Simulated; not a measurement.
VAu4:

```
Au V
1.0
    -3.24553    3.24553    2.01503
     3.24553   -3.24553    2.01503
     3.24553    3.24553   -2.01503
Au V
4 1
Direct
  0.20474 0.60342 0.80816
  0.79526 0.39658 0.19184
  0.60342 0.79526 0.39867
  0.39658 0.20474 0.60133
  0.00000 0.00000 0.00000
```

The cell is a database's computed one.

Base run:

* Program: an electronic-structure code
* Functional: PBE
* Potentials or basis: built-in PAW
* Cutoff: 420 eV (not typed: the program's choice for these potentials)
* k mesh: 6 × 6 × 6
* Occupations: fermi-dirac, width 0.05 eV
* Spin: collinear spin, ferromagnetic start
* Starting moments: [0.0, 0.0, 0.0, 0.0, 2.0] μB
* Hubbard terms: Au d U = 3 eV, V d U = 3 eV

Its results: band gap on the k mesh none (metal or under the smearing width); pressure 10.6 GPa; net moment 2.94 μB per cell; site moments Au +0.01; V +2.62 μB; largest force 0.273 eV/Å.

Task: The run is repeated on the same cell with these changes: hubbard terms from Au d U = 3 eV, V d U = 3 eV to none; hubbard projectors from ortho-atomic (the default) to none. What comes out?

Result: Band gap on the k mesh none (metal or under the smearing width); pressure 1.6 GPa; net moment 1.85 μB per cell; site moments Au -0.00; V +1.78 μB; largest force 0.078 eV/Å.

Caveats: the magnetic or orbital state may not be the lowest (some runs); the U is typed as a test and isn't derived for this compound (some runs).

One of the runs behind this, the PBE single point (5 atoms in its input), needed 20 s of wall time on 2 threads of Arm Neoverse V1, with a peak memory of 0.55 GiB. Launch command: `dft run input.yaml --threads 2 --pin off --max-ram 5632MiB --backend cpu --events-out ev --progress --plain --runs-dir out`. The host was shared, and the program was a development build.
